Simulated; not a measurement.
The system is Ba.

```
Ba
1.0
     4.31161    0.00000    0.00000
    -2.15581    3.73397    0.00000
     0.00000    0.00000    3.91341
Ba
1
Direct
  0.00000 0.00000 0.00000
```

This isn't the form of Ba at room conditions, which is bcc.

- Program: an electronic-structure code
- Task: relaxation of cell and atoms
- Functional: PBEsol
- Dispersion: D3(BJ)
- Potentials or basis: built-in PAW
- Cutoff: 420 eV (not typed: the program's choice for these potentials)
- k mesh: 7 × 7 × 7
- Occupations: fermi-dirac, width 0.05 eV
- Spin: no spin polarisation

At the start: volume 63.00 Å³/atom.

Task: How do energy, volume and symmetry change on relaxing?

Result: It ends after 6 steps and the volume is 50.06 Å³/atom (-20.5 %); space group P6/mmm (No. 191, to 0.05 Å).

The path:
| step | energy change (eV) | largest force (eV/Å) | volume (Å³) |
| --- | --- | --- | --- |
| 1 | 0.0000 | 0.0000 | 63.00 |
| 2 | -0.0269 | 0.0000 | 60.07 |
| 3 | -0.0729 | 0.0000 | 52.41 |
| 4 | -0.0759 | 0.0000 | 49.35 |
| 5 | -0.0763 | 0.0000 | 50.06 |
| 6 | -0.0762 | 0.0000 | 50.06 |

Final structure:
```yaml
crystal:
  lattice:
    - [3.96928, 0.00000, 0.00000]
    - [-1.98464, 3.43750, 0.00000]
    - [0.00000, 0.00000, 3.66865]
  atoms:
    - { symbol: Ba, position: [0.00000, 0.00000, 0.00000] }
```

Caveat: the volume moved by over 15 %; the plane-wave basis is chosen anew once the cell has moved, so the energies of steps on either side of that aren't comparable; pairwise dispersion overbinds metals, which lowers pressure and volume; the PAW data sets come from PBE, with cores solved anew for the run's functional, which leaves a small shift of forces and pressure.

Cost: the PBEsol+D3(BJ) cell relaxation behind this needed 5 s on 2 threads of Arm Neoverse V1, with a peak memory of 0.31 GiB. The command was `dft run input.yaml --threads 2 --pin off --max-ram 5632MiB --backend cpu --events-out ev --progress --plain --runs-dir out`. The host was shared, and the program was a development build.
